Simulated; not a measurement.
## Does relaxation matter for the field gradients of Tl2S?

Start: an entry of the Crystallography Open Database (COD), taken as it stands.

Space group R3:H (No. 146); a = 12.1500, c = 18.1900 Å, γ = 120.00°.

```csv
site,Wyckoff,site symmetry,x,y,z
Tl1,9b,1,0.4590,0.8697,0.5886
Tl4,9b,1,0.8018,0.5732,0.5698
Tl7,9b,1,0.1398,0.2386,0.5675
Tl10,9b,1,0.5740,0.7727,0.7713
Tl13,9b,1,0.2066,0.0821,0.4179
Tl16,9b,1,0.2045,0.0791,0.7517
S19,3a,3.,0.0000,0.0000,0.0365
S20,3a,3.,0.0000,0.0000,0.3078
S21,3a,3.,0.0000,0.0000,0.6406
S22,9b,1,0.6692,0.9963,0.3602
S25,9b,1,0.3325,0.9901,0.6467
```

One atom of each set is listed; the run and its k-mesh use a cell of 27 atoms with edges of 9.27, 9.27, 9.27 Å.

All values are calculated (DFT, PBE, plane waves and PAW, scalar-relativistic, 420 eV cutoff, Γ-centred 3×3×3 k-points, Fermi–Dirac smearing 0.02 eV), not measured.

The largest force at the start is 0.10 eV/Å. Relaxing the ions at fixed cell moves them by 0.043 Å at most (atom 21, S) and 0.032 Å rms. End positions:

Tl1 (0.4585, 0.8674, 0.5897)
Tl4 (0.8027, 0.5756, 0.5695)
Tl7 (0.1412, 0.2404, 0.5661)
Tl10 (0.5766, 0.7737, 0.7727)
Tl13 (0.2044, 0.0806, 0.4175)
Tl16 (0.2014, 0.0769, 0.7517)
S19 (0.0000, 0.0000, 0.0375)
S20 (0.0000, 0.0000, 0.3060)
S21 (0.0000, 0.0000, 0.6382)
S22 (0.6685, 0.9928, 0.3597)
S25 (0.3329, 0.9914, 0.6478)

```tsv
site	moved (Å)	first shell before	first shell after	V_zz before (10²¹ V/m²)	η before
Tl1	0.032	3 S at 2.80–3.00 Å	3 S at 2.83–2.98 Å	-14.61	0.54
Tl4	0.027	3 S at 2.84–3.03 Å	3 S at 2.85–3.00 Å	9.89	0.97
Tl7	0.031	3 S at 2.85–3.09 Å	3 S at 2.86–3.08 Å	13.15	0.52
Tl10	0.037	3 S at 2.82–3.02 Å	3 S at 2.85–3.02 Å	12.24	0.71
Tl13	0.025	3 S at 2.82–2.97 Å	3 S at 2.84–2.97 Å	-13.26	0.65
Tl16	0.033	3 S at 2.84–2.99 Å	3 S at 2.83–2.98 Å	-11.69	0.76
S20	0.033	6 Tl at 2.84–2.97 Å	6 Tl at 2.85–2.97 Å	-1.45	0.00
S21	0.043	6 Tl at 2.85–2.97 Å	6 Tl at 2.86–2.97 Å	-1.08	0.00
S22	0.040	6 Tl at 2.82–3.09 Å	6 Tl at 2.83–3.08 Å	-2.01	0.25
S25	0.025	6 Tl at 2.80–3.02 Å	6 Tl at 2.83–3.02 Å	-1.63	0.30
```

Problem. How do the gradients change?

Solution. 

```csv
site,V_zz after,η after,change of V_zz
Tl1,-12.97,0.48,+1.64
Tl4,-9.39,0.91,–
Tl7,12.04,0.62,-1.11
Tl10,10.53,0.77,-1.71
Tl13,-11.80,0.72,+1.46
Tl16,-12.65,0.64,-0.96
S20,-1.38,0.00,+0.07
S21,-0.88,0.00,+0.20
S22,-1.85,0.41,+0.16
S25,-1.47,0.27,+0.16
```

The largest change of V_zz along a kept axis is on Tl10, from 12.24 to 10.53. In per cent, |V_zz| changes by -14 to +8 on Tl, -19 to -5 on S (all sites that start above 0.5, bar those whose gradient vanishes or changes sign or whose main axis turns by over 40°). Where |V_zz| stays above 0.1 and the axes keep their order, η moves most on S22, from 0.25 to 0.41. On Tl4 the largest principal value lies along another axis in the second run, so the two V_zz can't be compared directly. The table leaves out 1 of the 11 sites, with |V_zz| up to 1.45; their tensors move by 0.12 at most along any direction. The statements above cover all sites.

Spin–orbit coupling is left out, which by the program's warning shifts gradients at and beside heavy atoms such as Tl by some per cent, and by up to a factor of two.
After: With a gap of 1.0 eV on this mesh, small gradients can still move by 0.1 × 10²¹ V/m² or more as the k-mesh gets denser.

Of two timed runs behind this (inputs of 27 atoms), the shorter needed 2 min of wall time and the longer 4.5 min, on one thread of Intel Xeon Platinum 8259CL (Skylake/Cascade Lake). Launch command: `dft run input.yaml --threads 1 --pin off --max-ram 3072MiB --backend cpu --events-out ev --progress --plain --runs-dir out`. The hosts were shared, and the program was a development build.
